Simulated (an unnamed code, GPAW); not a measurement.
Given: the input of a run of the unnamed code on Cd2SeS. Atoms were shifted at random by some hundredths of an Å from the given cell, which wasn't relaxed again for these runs. The cell comes from a database or a generator and needn't be the stable form of this composition.

Contents of input.yaml:

```yaml
crystal:
  lattice:
    - [4.2976524075, 0.0, 0.0]
    - [-2.1488262038, 3.7218761616, 0.0]
    - [0.0, 0.0, 7.0078730001]
  atoms:
    - { symbol: Cd, position: [0.325889, 0.665157, 0.01239] }
    - { symbol: Cd, position: [-0.002435, 0.002646, 0.495911] }
    - { symbol: Se, position: [0.343406, 0.663382, 0.624251] }
    - { symbol: S, position: [0.007799, -0.004896, 0.121211] }
kpoints:
  mp_grid: { grid: [7, 7, 4] }
scf:
  occupations: { method: fermi_dirac, width: 0.05 }
hamiltonian:
  xc: pbesol
  pseudopotentials: { kind: all_electron, lapw: { basis_error: 0.001 } }
output:
  forces: true
  stress: true
  eigenvalues: true
  populations: true
```

Potentials or basis: all-electron LAPW, scalar-relativistic.

The run is started by

```console
$ dft run input.yaml --threads 2 --pin off --max-ram 8192MiB --backend cpu --events-out ev --progress --plain --runs-dir out
```

Q: Set up the same calculation for GPAW 26.7.0 (ASE script). Potentials or basis there: PAW data sets generated for this functional, cutoff 600 eV.

A: As run (cutoffs and basis follow the program's own potentials, and thresholds, step limits or extra output files can differ):

run.py

```python
from ase import Atoms
from ase.dft.bandgap import bandgap
from ase.io import write
from ase.units import GPa
from gpaw import GPAW, PW, setup_paths

setup_paths.insert(0, '.')

atoms = Atoms(['Cd', 'Cd', 'Se', 'S'],
              cell=[[4.2976524075, 0.0, 0.0],
                    [-2.1488262038, 3.7218761616, 0.0],
                    [0.0, 0.0, 7.0078730001]],
              scaled_positions=[[0.325889, 0.665157, 0.01239],
                                [-0.002435, 0.002646, 0.495911],
                                [0.343406, 0.663382, 0.624251],
                                [0.007799, -0.004896, 0.121211]],
              pbc=True)

calc = GPAW(mode=PW(600),
            xc='PBEsol',
            kpts={'size': (7, 7, 4), 'gamma': True},
            occupations={'name': 'fermi-dirac', 'width': 0.05},
            nbands=31,
            convergence={'density': 1e-05, 'energy': 1e-05},
            maxiter=150,
            txt='gpaw.txt')
atoms.calc = calc
energy = atoms.get_potential_energy()
forces = atoms.get_forces()
stress = atoms.get_stress()
calc.write('gs.gpw')
write('result.traj', atoms)
print(f'Energy: {energy:.6f} eV')
print('Forces (eV/A):')
print(forces.round(4))
print('Stress (GPa):', (stress / GPa).round(3))
print('Fermi level:', round(calc.get_fermi_level(), 4), 'eV')
print(f'Gap: {bandgap(calc)[0]:.4f} eV, direct: {bandgap(calc, direct=True)[0]:.4f} eV')
```

Potentials or basis: PAW data sets generated in the run's folder for this functional, pw.

Run with:

```bash
$ gpaw-setup -f PBEsol Cd S Se
$ OMP_NUM_THREADS=1 python run.py
```

Both were run:

|  | unnamed code | GPAW |
| --- | --- | --- |
| Pressure | -2.8 GPa | -3.0 GPa |
| Largest force | 0.409 eV/Å | 0.408 eV/Å |

Where the unnamed code's input types no cutoff or centring, it takes its own default and a Γ-centred mesh.

Pressure is positive in compression.

Wall-clock times with 4 atoms in the input: PBEsol single point in the unnamed code, 2.4 min on 2 threads, on Arm Neoverse V2. The times give a sense of scale. The hosts were shared, so the times are rough. The unnamed code was a development build.
